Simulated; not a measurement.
## MnPd (P4/mmm): moments, gap and shell filling against U

```yaml
crystal:
  lattice:
    - [2.87700, 0.00000, 0.00000]
    - [0.00000, 2.87700, 0.00000]
    - [0.00000, 0.00000, 3.58500]
  atoms:
    - { symbol: Mn, position: [0.00000, 0.00000, 0.00000] }
    - { symbol: Pd, position: [0.50000, 0.50000, 0.50000] }
```

The source of the geometry is a structure as deposited in COD; atoms and cell stay fixed.

The runs share PBEsol, 10×10×8 k mesh, Fermi–Dirac smearing of 0.1 eV. PAW means the program on its default frozen-core files; LAPW is all-electron LAPW. Site moments are integrated in spheres about the atoms, whose radii differ between the methods. Start moments of the first PAW run (μB): Mn1 4.

U is Dudarev's effective value on Löwdin-orthogonalised free-atom orbitals with fully localised double counting, unless a row says otherwise (a row with U and J takes Liechtenstein's form); the search for lower states is left at its default. Gaps are Kohn–Sham gaps on the k mesh over both spins.

Without U, PAW counts the shell on its file's own orbitals, so that entry can be offset from the others.

| run | largest site moment PAW (μB) | largest site moment LAPW (μB) | gap PAW (eV) | gap LAPW (eV) | Mn d electrons PAW | electrons LAPW | P PAW (GPa) | P LAPW (GPa) |
| --- | --- | --- | --- | --- | --- | --- | --- | --- |
| no U | 3.86 | 3.93 | metal | metal | 5.66 | 5.64 | -4.9 | -4.9 |
| U = 1.5 eV on Mn d | 4.09 | 4.17 | metal | metal | 5.54 | 5.54 | -0.4 | -0.4 |
| U = 3 eV on Mn d | 4.24 | 4.33 | metal | metal | 5.44 | 5.44 | 3.3 | 3.3 |
| U = 4.5 eV on Mn d | 4.36 | 4.44 | metal | metal | 5.36 | 5.36 | 6.7 | 6.7 |
| U = 7 eV on Mn d and Pd d | 4.57 | 4.67 | metal | metal | 5.17 | 5.17 | 15.4 | 15.4 |
| U = 3 eV on Mn d, orbitals not orthogonalised | 4.24 | 4.32 | metal | metal | 5.63 | 5.63 | 4.4 | 4.4 |

**Question.** Give the eigenvalues of the occupation matrix of Mn1 d for «U = 3 eV on Mn d, orbitals not orthogonalised» by LAPW.

**Answer.** Majority spin: 0.99, 0.99, 0.99, 0.99, 1.00. Minority spin: 0.09, 0.09, 0.16, 0.16, 0.17.

The PAW files were made with PBE; the program remakes their cores once for the run's functional and then keeps them frozen. None of this fixes the real material's magnetic order: only patterns that fit the cell were computed, at zero temperature, with a functional that can overstate moments.

Cost: 12 timed runs behind this (inputs of 2 atoms) took 15 to 96 s of wall time each (median 53 s), on one thread of Arm Neoverse V1. Launch command: `dft run input.yaml --threads 1 --pin off --max-ram 3072MiB --backend cpu --events-out ev --progress --plain --runs-dir out`. The hosts were shared with other jobs. The program was a development build.
